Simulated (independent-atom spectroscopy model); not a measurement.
Microprobe k-ratios of SrP₂Rh₂

Material: SrP₂Rh₂, density 6.394 g/cm³ (from a DFT-relaxed cell). k-ratios are calculated against notional pure-element standards by Monte Carlo with 8000 tracks; absorption is included, secondary fluorescence is not, and H to Be give no line.

Beam 10 keV at normal incidence, take-off angle 52.5°.

```
 line  mass share (%)  k-ratio  k / mass fraction  escaping fraction  mean depth (nm)
Sr Lα            24.7    0.230               0.93               0.88              130
 P Kα            17.4    0.181               1.04               0.85              130
Rh Lα            57.9    0.525               0.91               0.90              120
```

Run: 0.48 s of CPU time on 1 thread of Intel(R) Xeon(R) Processor @ 2.60GHz (shared host), peak memory 0.87 GiB. The time includes the standards where they had not yet been cached.
